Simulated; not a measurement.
A crystal relaxed with r2SCAN has space group P-4c2 (No. 116) and a = 5.568 Å, c = 8.862 Å.

```json
{"atom": "Xx", "site": "4f", "x": "0.8285", "y": "0.8285", "z": "0.7500"}
{"atom": "Xx", "site": "8j", "x": "0.2037", "y": "0.6444", "z": "0.5930"}
{"atom": "Ru", "site": "2c", "x": "0.0000", "y": "0.0000", "z": "0.5000"}
{"atom": "Ru", "site": "2b", "x": "0.5000", "y": "0.5000", "z": "0.7500"}
{"atom": "Ru", "site": "4i", "x": "0.0000", "y": "0.5000", "z": "0.8725"}
```

The r2SCAN gap is direct at Γ: 0.52 eV. The HSE06 gap is direct at Γ: 0.87 eV. The PBE gap is direct at Γ: 0.43 eV. Meshes: r2SCAN 6×6×4, HSE06 4×4×2, PBE 6×6×4. r2SCAN's ε∞ is 19.2 along x and y, 20.3 along z.

Task: Which element is Xx?
A. Sn
B. Pb
C. Ge
D. Si

Result: D. Xx is Si: a 20-atom cell of Ru2Si3 (P-4c2) from a materials database. Si is surrounded by 5 Ru at 2.33–2.59 Å; Si is surrounded by 4 Ru at 2.30–2.60 Å; Ru is surrounded by 8 Si at 2.43–2.59 Å; Ru is surrounded by 6 Si at 2.30–2.59 Å; Ru is surrounded by 6 Si at 2.33–2.60 Å.

Spin-unpolarised throughout; all numbers are computed.

The runs are scalar-relativistic, without spin-orbit coupling.

The meshes of the hybrids are coarse, so their gaps aren't converged to the digits shown.

For a response run the program warns that the ground state's bands aren't all converged, so ε∞ carries an extra error.

Run times: 7 timed runs behind this (inputs of 20 atoms) took 11 s to 2.2 min of wall time each (median 32 s), on one NVIDIA H100 GPU, with 2 threads of AMD EPYC 7R13 (Zen 3). Among them: r2SCAN single point, 11 s; PBE band structure, 11 s; PBE relaxation, 21 s; r2SCAN relaxation, 32 s; HSE06 single point, 2.2 min. Each time covers all that its run computed. The hosts were shared with other jobs. The program was a development build.
